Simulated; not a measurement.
Input and command of a plane-wave DFT calculation:

```yaml
crystal:
  lattice:
    - [0.0, 0.0, -2.9745878627]
    - [-4.5925858775, 0.0, 0.0]
    - [3.0618770045, 9.5731209242, -1.9831577281]
  atoms:
    - { symbol: Al, position: [0.0023084931, 1.0838126851, 0.7464999354] }
    - { symbol: Al, position: [0.4436638069, 0.4702150149, 0.0845000646] }
    - { symbol: Al, position: [-0.3896861931, 0.4758073713, 0.5845000646] }
    - { symbol: Al, position: [-0.1643415069, 1.0782203287, 0.2464999354] }
    - { symbol: O, position: [0.0745212534, 0.6939233592, 0.6381862106] }
    - { symbol: O, position: [-0.27701385, 1.27701385, 0.4155] }
    - { symbol: O, position: [-0.0921287466, 0.323684134, 0.1381862106] }
    - { symbol: O, position: [-0.4618989534, 1.230343566, 0.6928137894] }
    - { symbol: O, position: [0.3714510466, 0.8601043408, 0.1928137894] }
    - { symbol: O, position: [-0.11036385, 1.11036385, 0.9155] }
basis:
  ecutwfc: 420
kpoints:
  mp_grid: { grid: [8, 5, 3] }
hamiltonian:
  xc: lda
scf:
  occupations: { method: gaussian, width: 0.05 }
output:
  forces: true
  stress: true
  eigenvalues: true
```

```bash
dft run input.yaml --threads 2 --pin off --max-ram 5120MiB --backend cpu --events-out ev --progress --plain --runs-dir out
```

Processor: Intel(R) Xeon(R) Platinum 8488C (Sapphire Rapids), 2 threads, on a host shared with other jobs.

Task: Estimate time, memory and problem size.

Result: About 8.4 s on 2 threads of Intel(R) Xeon(R) Platinum 8488C (Sapphire Rapids), on a shared host, peak memory 0.51 GiB. It solves 34 bands at 61 k points (the mesh reduced by symmetry) with about 2537 plane waves, in 9 SCF iterations.
